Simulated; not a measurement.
**How much do the gradients of PdSe2O5 depend on the method?**

Cell: a computed structure from the Materials Project (it need not be an observed phase), taken as it stands.

```cif
data_PdSe2O5
_symmetry_space_group_name_H-M 'C2/c'
_symmetry_Int_Tables_number 15
_cell_length_a 12.2748
_cell_length_b 5.6874
_cell_length_c 7.1467
_cell_angle_alpha 90.000
_cell_angle_beta 106.891
_cell_angle_gamma 90.000
loop_
_atom_site_label
_atom_site_type_symbol
_atom_site_symmetry_multiplicity
_atom_site_Wyckoff_symbol
_atom_site_fract_x
_atom_site_fract_y
_atom_site_fract_z
Pd Pd 4 a 0.0000 0.0000 0.5000
Se Se 8 f 0.3621 0.0952 0.6831
O7 O 8 f 0.3723 0.7269 0.3765
O11 O 4 e 0.5000 0.0438 0.2500
O13 O 8 f 0.3724 0.2719 0.4973
```

One atom of each set is listed; the run and its k-mesh use a cell of 16 atoms with edges of 6.76, 6.76, 7.15 Å.

First run. All values are calculated (DFT, PBE, plane waves and PAW, scalar-relativistic, 420 eV cutoff, Γ-centred 4×4×3 k-points, Fermi–Dirac smearing 0.02 eV), not measured.

```
site  V_zz (10²¹ V/m²)     η
  Pd             -23.8  0.03
  Se             -36.4  0.32
  O7             13.35  0.58
 O11             16.44  0.66
 O13             13.28  0.62
```

Second run. The same atoms and settings, except that the functional is r2SCAN and the cutoff is 500 eV.

Q: What does the second run give?

A: 

| site | V_zz | η | change of V_zz |
| --- | --- | --- | --- |
| Pd | -23.6 | 0.06 | +0.15 |
| Se | -38.6 | 0.34 | -2.24 |
| O7 | 14.02 | 0.56 | +0.67 |
| O11 | 17.15 | 0.67 | +0.71 |
| O13 | 13.98 | 0.59 | +0.70 |

The largest change of V_zz is on Se, from -36.4 to -38.6. In per cent, |V_zz| changes by -1 on Pd, +6 on Se, +4 to +5 on O (all sites that start above 0.5).

With these PAW files V_zz is typically within 2 to 3 % of all-electron values, but misses above 10 % occur on Pd.
For the first run: At this cell the principal stresses reach 5 GPa in size with PBE, which can matter for small gradients. The largest force is 0.4 eV/Å, so the atoms aren't at the calculated equilibrium and relaxing them would move these values. Without spin–orbit coupling (the program notes it for Pd) the gradients can shift by some per cent, and by up to a factor of two, as the program warns.
For the second run: The largest force is 0.3 eV/Å, so the atoms aren't at the calculated equilibrium and relaxing them would move these values. Without spin–orbit coupling (the program notes it for Pd) the gradients can shift by some per cent, and by up to a factor of two, as the program warns.

Cost: of two timed runs behind this (inputs of 16 atoms), the shorter took 40 s of wall time and the longer 82 s, on one thread of Arm Neoverse V1. Launch command: `dft run input.yaml --threads 1 --pin off --max-ram 2560MiB --backend cpu --events-out ev --progress --plain --runs-dir out`. The hosts were shared with other jobs. The program was a development build.
